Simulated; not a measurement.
## How much do the gradients of Cs₂NaC₆N₉ depend on the method?

Cell: a computed structure from the Materials Project (it need not be an observed phase).

Space group P6_3/m (No. 176); a = 7.2400, c = 14.8498 Å, γ = 120.00°.

```csv
site,Wyckoff,site symmetry,x,y,z
Cs,4f,3..,0.6667,0.3333,0.5695
Na,2b,-3..,0.0000,0.0000,0.5000
C,12i,1,0.1977,0.3400,0.8276
N19,12i,1,0.6726,0.8069,0.9021
N21,6h,m..,0.6440,0.9312,0.7500
```

One atom of each set is listed.

First run. Level of theory: DFT, PBE, plane waves and PAW, scalar-relativistic, 420 eV cutoff, Γ-centred 5×5×2 k-points, Fermi–Dirac smearing 0.02 eV.

| site | V_zz (10²¹ V/m²) | η |
| --- | --- | --- |
| Cs | 0.74 | 0.00 |
| Na | 0.067 | 0.00 |
| C | -2.41 | 0.19 |
| N19 | -3.50 | 0.79 |
| N21 | 7.89 | 0.40 |

Second run. The same atoms and settings, except that the functional is r2SCAN and the cutoff is 500 eV.

(1) Given the first result, estimate the second.

Answers

(1) 

```csv
site,V_zz,η,change of V_zz
Cs,0.65,0.00,-0.09
Na,0.056,0.00,-0.01
C,-2.79,0.15,-0.38
N19,-3.45,0.84,+0.05
N21,8.12,0.41,+0.23
```

The largest change of V_zz is on C, from -2.41 to -2.79. In per cent, |V_zz| changes by -12 on Cs, +16 on C, -1 to +3 on N (all sites that start above 0.5).

Without spin–orbit coupling (the program notes it for Cs) the gradients can shift by some per cent, and by up to a factor of two, as the program warns.
For the first run: The largest force is 0.3 eV/Å, so the atoms aren't at the calculated equilibrium and relaxing them would move these values.
For the second run: At this cell the principal stresses reach 5 GPa in size with r2SCAN, which can matter for small gradients. The largest force is 1.1 eV/Å, so the atoms aren't at the calculated equilibrium and relaxing them would move these values.

Cost: of two timed runs behind this (inputs of 36 atoms), the shorter took 46 s of wall time and the longer 96 s, on one thread of Intel Xeon 6975P-C (Granite Rapids). Launch command: `dft run input.yaml --threads 1 --pin off --max-ram 2560MiB --backend cpu --events-out ev --progress --plain --runs-dir out`. The hosts were shared with other jobs. The program was a development build.
